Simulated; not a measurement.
## W2N: work and stress of cleavage

These are results of an electronic-structure code, DFT PBE, scalar-relativistic, plane waves, PAW, not measurements. Cutoff 420 eV, Γ-centred 16×16×3 k-points, Gaussian smearing of 0.15 eV. Spin–orbit coupling is left out, which can shift energies with elements as heavy as these. No spin polarisation. Energies are free energies at this smearing, counted from the undisturbed cell; pressure is positive in compression.

The undisturbed cell (relaxed at this level; with this scan's settings it stands at 0.1 GPa; it needn't be the usual structure):

```
CELL_PARAMETERS angstrom
-2.83274 0.00000 0.00000
-1.41637 -2.45323 0.00000
0.00000 0.00000 17.58963
ATOMIC_POSITIONS crystal
W 0.00000 0.00000 0.73602
W 0.00000 0.00000 0.58428
W 0.33333 0.33333 0.92244
W 0.66667 0.66667 0.39786
W 0.33333 0.33333 0.07757
W 0.66667 0.66667 0.24273
N 0.00000 0.00000 0.16015
N 0.33333 0.33333 0.81054
N 0.66667 0.66667 0.50976
```

The cut lies on the cell's a–b face, a (0 0 1) plane (indices in the standard cell, whose axes needn't be the Cartesian ones shown) of area 6.95 Å², between layers 2.73 Å apart. Vector c is lengthened by d along the normal with the atoms' Cartesian places fixed: one unrelaxed cut a cell. The traction is positive where the two halves pull on each other.

```csv
d (Å),energy (J/m²),traction (GPa)
-0.30,0.94,-73.6
-0.15,0.19,-28.6
0.00,0.00,-0.2
0.25,0.27,16.3
0.50,0.66,13.7
0.75,0.95,10.0
1.00,1.18,9.2
1.50,1.61,7.5
2.00,1.91,4.6
3.00,2.16,1.0
4.50,2.21,0.1
6.00,2.22,0.0
```

Problem. What are the work of separation and the cleavage stress, and do they fit the universal binding curve?

Solution. The energy levels off near W ≈ 2.22 J/m² (the traction is down to 0.0 GPa), the energy of the two unrelaxed faces, 1.11 J/m² each on average. The largest sampled traction is 16.3 GPa at d = 0.25 Å, and a parabola through it and its two neighbours peaks at σ_max ≈ 17.6 GPa, d ≈ 0.34 Å. The curve E = W[1 − (1 + d/ℓ)exp(−d/ℓ)] peaks in traction at d = ℓ with σ_max = W/(eℓ); with 1 J/m² per Å = 10 GPa this W and σ_max give ℓ = 0.46 Å. A parabola through that curve at the same three d peaks at 0.43 Å, against 0.34 Å here, so the traction peaks closer in than on that curve. Real crystals break at far lower stress, because cracks concentrate it, and on the plane of lowest W, which needn't be this one.

The cut is rigid; relaxing the faces lowers these energies and usually the stresses.

In a metal these slopes depend on the k mesh and the smearing.

Cost: 12 runs of about 13 core-minutes in all, on Arm Neoverse V2 (shared hosts).